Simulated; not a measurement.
**YC2: the effect of Hubbard term**

YC2:

```
Y C
1.0
    -1.83855    1.83855    3.09410
     1.83855   -1.83855    3.09410
     1.83855    1.83855   -3.09410
Y C
1 2
Direct
  0.00000 0.00000 0.00000
  0.60490 0.60490 0.00000
  0.39510 0.39510 0.00000
```

Alike in all runs:

| Item | Value |
| --- | --- |
| Program | unnamed code |
| Task | single point |
| Functional | r2SCAN |
| Potentials or basis | built-in PAW |
| Cutoff | 500 eV (not typed: the program's choice for these potentials) |
| k mesh | 10 × 10 × 10 |
| Occupations | fermi-dirac, width 0.05 eV |
| Spin | no spin polarisation |
| Hubbard projectors | ortho-atomic (the default) |
| Double counting | fll (the default) |

```csv
Hubbard term,pressure (GPa),largest force (eV/Å)
none,-0.6,0.35
Y d U = 2 eV,1.6,0.20
Y d U = 3 eV,2.7,0.16
Y d U = 4 eV,?,?
Y d U = 5 eV,5.1,0.12
Y d U = 6 eV,6.4,0.09
Y d U = 8 eV,9.1,0.02
```

Q: What does the run with Hubbard term Y d U = 4 eV give?

A: Pressure 3.9 GPa; largest force 0.14 eV/Å.

Worked out: A parabola through the other rows of the pressure, of slope 1.21 GPa per eV there, gives 3.9 GPa, against the run's 3.9. A parabola through the other rows of the largest force, of slope -0.0376 eV/Å per eV there, gives 0.14 eV/Å, against the run's 0.14.

Caveats: the PAW data sets come from PBE, with cores solved anew for the run's functional, which leaves a small shift of forces and pressure; U without spin polarisation on a metal has little footing (some runs); the U is typed as a test and isn't derived for this compound (some runs).

Wall times with 3 atoms in the input: r2SCAN single point, 4.1 s; r2SCAN+U single point (6 runs), 5.6 to 6.5 s each. They ran on 2 threads of Arm Neoverse V1. Launch command: `dft run input.yaml --threads 2 --pin off --max-ram 5632MiB --backend cpu --events-out ev --progress --plain --runs-dir out`. The times give a sense of scale, and aren't a controlled comparison. The hosts were shared, and the program was a development build.
